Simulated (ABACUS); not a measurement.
Crystal: C.

```
C
1.0
     0.00000    1.78337    1.78337
     1.78337    0.00000    1.78337
     1.78337    1.78337    0.00000
C
2
Direct
  0.75000 0.75000 0.75000
  0.50000 0.50000 0.50000
```

This isn't the form of C at room conditions, which is graphite.

Base run:

| Item | Value |
| --- | --- |
| Program | ABACUS 3.10.1 |
| Functional | MS2 |
| Potentials or basis | SG15 ONCV 1.2 PBE |
| Cutoff | 1293 eV |
| Density cutoff | 5170 eV |
| Basis | plane waves |
| k mesh | 8 × 8 × 8 |
| Occupations | fermi-dirac, width 0.05 eV |
| Spin | no spin polarisation |

Its results: band gap on the k mesh 5.30 eV, indirect (least direct gap 7.31 eV); pressure 115.4 GPa.

**Question.** The run is repeated on the same cell with these changes: functional from MS2 to revTPSS. What comes out?

**Answer.** Band gap on the k mesh 4.12 eV, indirect (least direct gap 5.77 eV); pressure -1.3 GPa.

Caveats: the potentials were made for another functional, which shifts forces and pressure; the pressure on the cell as given is tens of GPa (some runs).

A k mesh can miss the band edges.

Wall times with 2 atoms in the input: revTPSS band structure, 5.5 s; MS2 band structure, 6.9 s. They ran on 4 MPI ranks of Intel Xeon 6975P-C (Granite Rapids). This isn't a like-for-like benchmark. The hosts were shared, so the times are rough.
